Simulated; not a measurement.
# ZnNi: energy and pressure over a range of volumes

One table from this session's results is given with a row withheld; the runs are named, their logs left out.

Computed with an electronic-structure code (DFT r²SCAN, scalar-relativistic, unless a step's input says otherwise).

**Starting point**

The structure is cubic, space group Pm-3m (No. 221). Conventional cell: a = 2.889 Å, b = 2.889 Å, c = 2.889 Å, α = 90.00°, β = 90.00°, γ = 90.00°. Zn (site symmetry m-3m) is surrounded by 8 Ni at 2.50 Å. Ni (site symmetry m-3m) is surrounded by 8 Zn at 2.50 Å.

Coordinates:

```cif
data_structure
_symmetry_space_group_name_H-M 'P 1'
_symmetry_Int_Tables_number 1
_cell_length_a 2.8891
_cell_length_b 2.8891
_cell_length_c 2.8891
_cell_angle_alpha 90.000
_cell_angle_beta 90.000
_cell_angle_gamma 90.000
_cell_volume 24.12
loop_
_atom_site_label
_atom_site_type_symbol
_atom_site_fract_x
_atom_site_fract_y
_atom_site_fract_z
_atom_site_occupancy
Zn1 Zn 0.50000 0.50000 0.50000 1
Ni1 Ni 0.00000 0.00000 0.00000 1
```

The cell is one relaxed in the Materials Project, used as it stands.

Atoms are numbered in the order of the input: Zn1, Ni2.

The first run:

The input, input.yaml:

```yaml
crystal:
  lattice:
    - [2.8500809432, 0.0, 0.0]
    - [0.0, 2.8500809432, 0.0]
    - [0.0, 0.0, 2.8500809432]
  atoms:
    - { symbol: Zn, position: [0.5, 0.5, 0.5] }
    - { symbol: Ni, position: [0.0, 0.0, 0.0] }
kpoints:
  mp_grid: { grid: [13, 13, 13] }
scf:
  occupations: { method: fermi_dirac, width: 0.08 }
hamiltonian:
  xc: r2scan
  pseudopotentials: { kind: all_electron, lapw: { basis_error: 0.001 } }
output:
  forces: true
  stress: true
  eigenvalues: true
```

Among the steps run: Volume × 0.96, LAPW; Volume × 0.96, PAW; Volume × 0.96, crystal datasets; Volume × 0.98, LAPW; Volume × 0.98, PAW; Volume × 1.02, LAPW; Volume × 1.02, PAW; Volume × 1.04, LAPW; Volume × 1.04, PAW; Volume × 1.04, crystal datasets.

One of the session's tables, all rows but one given; the rest of the session is left out.

It belongs to the step «The equation of state». 

| method | volume (Å³/atom) | pressure (GPa) |
| --- | --- | --- |
| LAPW | 11.576 | -0.23 |
| LAPW | 11.817 | -3.53 |
| LAPW | 12.058 | -6.44 |
| LAPW | 12.299 | -9.03 |
| LAPW | 12.540 | -11.31 |
| PAW | 11.576 | -0.17 |
| PAW | 11.817 | -3.48 |
| PAW | 12.058 | -6.42 |
| PAW | 12.299 | -9.02 |
| PAW | 12.540 | -11.32 |
| crystal datasets | 11.576 | ? |
| crystal datasets | 12.058 | -6.46 |
| crystal datasets | 12.540 | -11.32 |

**Question.** Estimate the row for crystal datasets, 11.576.

**Answer.** pressure (GPa): -0.24. In the column «pressure (GPa)» it lies between PAW, 11.817 (-3.48) and LAPW, 11.576 (-0.23).

To keep in mind: Spin polarisation is left out here, though a magnetic state may lie well lower. Warnings in the runs' records: crystal datasets made.

Cost: 13 timed runs behind this (inputs of 2 atoms) needed 9.2 to 32 s of wall time each (median 22 s), on one thread (processor not recorded). The program was a development build.
